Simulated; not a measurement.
**AlCl3, relaxation**

The command:

```bash
dft run input.yaml --threads 2 --pin off --max-ram 2560MiB --backend cpu --events-out ev --progress --plain --runs-dir out
```

Input:

```yaml
crystal:
  lattice:
    - [3.003016, 5.19663, 0.0]
    - [3.003016, -5.19663, 0.0]
    - [1.955292, 0.0, -5.929612]
  atoms:
    - { symbol: Cl, position: [0.42689, 0.06951, 0.2248] }
    - { symbol: Cl, position: [0.93049, 0.57311, 0.7752] }
    - { symbol: Cl, position: [0.57311, 0.93049, 0.7752] }
    - { symbol: Cl, position: [0.06951, 0.42689, 0.2248] }
    - { symbol: Cl, position: [0.2147, 0.2147, 0.7737] }
    - { symbol: Cl, position: [0.7853, 0.7853, 0.2263] }
    - { symbol: Al, position: [0.1662, 0.8338, 0.0] }
    - { symbol: Al, position: [0.8338, 0.1662, 0.0] }
  symmetry: { tolerance: 0.0003 }
kpoints:
  mp_grid: { grid: [4, 4, 4], shift: [0, 0, 0] }
magnetization:
  spin_polarized: false
scf:
  occupations: { method: fermi_dirac }
  lower_state_search: "off"
hamiltonian:
  pseudopotentials: { kind: paw }
  xc: pbe
basis:
  ecutwfc: 420
  fft_grid_basis: typed
relax:
  max_steps: 40
  cell: { p_target: 0.0 }
  f_tol: 0.03
output:
  forces: true
  stress: true
  eigenvalues: true
  bader: true
  populations: true
  elf: true
  write_potential: true
  volumetric_format: npy
  dos:
    e_range: [-12, 8]
    de: 0.05
    projected: { site_lists: { Al: [Al], Cl: [Cl] } }
checkpoint:
  read: saved_state
```

Origin of the cell: a database entry, scaled a little.

The smearing width isn't typed, so it takes its default of 0.1 eV.

The saved state is a converged single point of the same cell.

Excerpt of the output:

```
SCF iter   1: F=—  HF=-7564.060519 eV  Δρ=2.64e-4  dr2=1.58e-4
SCF iter   2: F=—  HF=-7564.060764 eV  Δρ=1.21e-4  dr2=3.24e-5
SCF iter   3: F=—  HF=-7564.060876 eV  Δρ=3.17e-5  dr2=2.69e-6
SCF iter   4: F=-7564.060882 eV  HF=-7564.060882 eV  Δρ=6.33e-6  dr2=7.37e-8
relax step   1: F+E_penalty+E_count = -7564.060882 eV  Δ(F+E_penalty+E_count) = +0.000e0 eV  max|allowed force component| = 1.254e-1 eV/Å  Δτ_max = 0.0000 Å  P = +0.195 GPa  Ω = 185.070 Å³  ( […]
relax step   2: F+E_penalty+E_count = -7564.100224 eV  Δ(F+E_penalty+E_count) = -3.934e-2 eV  max|allowed force component| = 1.728e-1 eV/Å  Δτ_max = 0.0902 Å  P = +0.266 GPa  Ω = 198.514 Å³ […]
relax step   3: F+E_penalty+E_count = -7564.124682 eV  Δ(F+E_penalty+E_count) = -2.446e-2 eV  max|allowed force component| = 2.447e-2 eV/Å  Δτ_max = 0.0078 Å  P = +0.136 GPa  Ω = 199.518 Å³ […]
relax step   4: F+E_penalty+E_count = -7564.130991 eV  Δ(F+E_penalty+E_count) = -6.310e-3 eV  max|allowed force component| = 3.451e-2 eV/Å  Δτ_max = 0.0367 Å  P = -0.214 GPa  Ω = 205.832 Å³ […]
relax step   5: F+E_penalty+E_count = -7564.131797 eV  Δ(F+E_penalty+E_count) = -8.053e-4 eV  max|allowed force component| = 2.978e-2 eV/Å  Δτ_max = 0.0162 Å  P = +0.192 GPa  Ω = 206.708 Å³ […]
relax step   6: F+E_penalty+E_count = -7564.132224 eV  Δ(F+E_penalty+E_count) = -4.276e-4 eV  max|allowed force component| = 2.225e-3 eV/Å  Δτ_max = 0.0012 Å  P = +0.011 GPa  Ω = 207.311 Å³ […]
relax step   7: F+E_penalty+E_count = -7564.137638 eV  Δ(F+E_penalty+E_count) = -5.413e-3 eV  max|allowed force component| = 1.604e-3 eV/Å  Δτ_max = 0.0000 Å  P = +0.047 GPa  Ω = 207.311 Å³  stress off target by 9.98e-2 GPa […]
relax step   8: F+E_penalty+E_count = -7564.138590 eV  Δ(F+E_penalty+E_count) = -9.527e-4 eV  max|allowed force component| = 1.671e-3 eV/Å  Δτ_max = 0.0141 Å  P = +0.014 GPa  Ω = 209.921 Å³ […]
relax step   9: F+E_penalty+E_count = -7564.138901 eV  Δ(F+E_penalty+E_count) = -3.103e-4 eV  max|allowed force component| = 4.037e-3 eV/Å  Δτ_max = 0.0165 Å  P = +0.019 GPa  Ω = 212.802 Å³ […]
relax step  10: F+E_penalty+E_count = -7564.138873 eV  Δ(F+E_penalty+E_count) = +2.783e-5 eV  max|allowed force component| = 1.963e-3 eV/Å  Δτ_max = 0.0041 Å  P = +0.003 GPa  Ω = 213.570 Å³ […]
relax step  11: F+E_penalty+E_count = -7564.139439 eV  Δ(F+E_penalty+E_count) = -5.661e-4 eV  max|allowed force component| = 2.003e-3 eV/Å  Δτ_max = 0.0000 Å  P = +0.004 GPa  Ω = 213.570 Å³  stress off target by 7.70e-3 GPa […]
SCF 11 converged in 4 iterations: F = -7564.139439 eV  dr2 = 3.42e-11
basis re-selected at this cell: Δ(F+E_penalty+E_count) = -5.661e-4 eV, ΔP = +0.001 GPa vs the last step (what re-selecting the basis moved, of the pressure what is left beyond the Pulay corre […]
SCF converged after 4 iterations
Free energy (F): -7564.139439 eV
Harris-Foulkes:  -7564.139439 eV  (|F-HF|=1.14e-10)
Internal energy: -7564.139439 eV  (E = F + TS)
E sigma→0 (E₀):  -7564.139439 eV
Fermi energy:    3.011075 eV
--- Per-component energies (eV) ---
  E_band       = -211.017271
  E_kinetic    = 1017.119234
  E_local      = -2086.391048  (includes V_loc(G=0)·N_el)
  E_nonlocal   = 188.368192
  E_hartree    = 724.494308
  E_xc         = -723.334039
  E_vxc        = -791.773347  (∫ρ·V_xc dr)
  E_paw        = -4889.291883  (= ΣΔE_a)
  E_vpaw       = 12.670558  (= ΣTr[D̂ρ^β])
  E_aug_tail   = 0.000538  (compensation charges beyond the density's cutoff)
  E_ewald      = -1795.104741
  E_smearing   = -0.000000  (= −TS)
  Σ components = -7564.139439   (vs F -7564.139439, Δ=0.00e0)
--- Forces (eV/Å), atoms counted from 1 ---
  atom   1  Cl     0.000106     0.000280     0.002003
  atom   2  Cl    -0.000106     0.000280    -0.002003
  atom   3  Cl    -0.000106    -0.000280    -0.002003
  atom   4  Cl     0.000106    -0.000280     0.002003
  atom   5  Cl     0.000247     0.000000    -0.001440
  atom   6  Cl    -0.000247     0.000000     0.001440
  atom   7  Al     0.000000     0.000412     0.000000
  atom   8  Al     0.000000    -0.000412     0.000000
  max |Σ_I F_I| component: 2.17e-19 eV/Å
--- Stress (GPa, compression-positive) ---
        0.007526       0.000000       0.001369
        0.000000       0.006770       0.000000
        0.001370       0.000000      -0.003086
  P = ⅓ Tr σ = 0.0037 GPa (0.037 kbar)
--- Relaxed structure (9 steps of the walk, 9 accepted, 2 SCFs on fresh bases) ---
  F+E_penalty+E_count = -7564.139439 eV   max|allowed force component| = 2.003e-3 eV/Å   (the final SCF, on the basis selected at the relaxed cell)
  cell:  # Å, volume = 213.5701 Å³
    - [3.014242, 5.220352, 0.002683]
    - [3.014242, -5.220352, 0.002683]
    - [1.957303, 0.0, -6.784548]
  atoms:
    - { symbol: Cl, position: [0.436179, 0.073063, 0.197196] }
    - { symbol: Cl, position: [0.926937, 0.563821, 0.802804] }
    - { symbol: Cl, position: [0.563821, 0.926937, 0.802804] }
    - { symbol: Cl, position: [0.073063, 0.436179, 0.197196] }
    - { symbol: Cl, position: [0.200623, 0.200623, 0.802696] }
    - { symbol: Cl, position: [0.799377, 0.799377, 0.197304] }
    - { symbol: Al, position: [0.166643, 0.833357, 3.794e-19] }
    - { symbol: Al, position: [0.833357, 0.166643, 3.794e-19] }
--- Löwdin populations: 8 sites ---
  site symbol       q [e]
     0     Cl      7.2066
     1     Cl      7.2066
     2     Cl      7.2066
     3     Cl      7.2066
     4     Cl      7.2067
     5     Cl      7.2067
     6     Al      2.1865
     7     Al      2.1865
  spilling = 0.008064 (of n_electrons = 48.000000)
--- Bader charges: 8 sites ---
  site symbol  charge [e]  shift [e]
     0     Cl     -0.7991     0.0001
     1     Cl     -0.7991     0.0001
     2     Cl     -0.7991     0.0001
     3     Cl     -0.7991     0.0001
     4     Cl     -0.7989     0.0001
     5     Cl     -0.7989     0.0001
     6     Al      2.3972     0.0004
     7     Al      2.3972     0.0004
  estimated error of the sums over rays = 3.1e-4 e
```

Before:

Space group C2/m (No. 12); the run's cell has a = 6.002 Å, b = 6.002 Å, c = 6.244 Å, α = 80.99°, β = 80.99°, γ = 119.95°. Shortest distances: Al–Cl 2.35 Å, Cl–Cl 3.17 Å, Al–Al 3.45 Å.

After:

Space group C2/m (No. 12); the run's cell has a = 6.028 Å, b = 6.028 Å, c = 7.061 Å, α = 82.06°, β = 82.06°, γ = 120.00°. Shortest distances: Al–Cl 2.35 Å, Cl–Cl 3.14 Å, Al–Al 3.48 Å.

```yaml
Free_energy_lowered_by: 9.8 meV/atom
Volume_change: 15.40 %
Final_pressure: 0.00 GPa
Relaxation_steps_listed: 11
Formation_energy_elements_under_the_same_functional_gases_as_molecules_uncorrected: -1.558 eV/atom
```

Caveats: no dispersion correction, so spacings can come out too large where layers or molecules are weakly bound; the relaxation held the start's symmetry, so the end may be a saddle point.

The run took 290 s of wall time on 2 CPU thread(s) of a shared host, from a saved density.
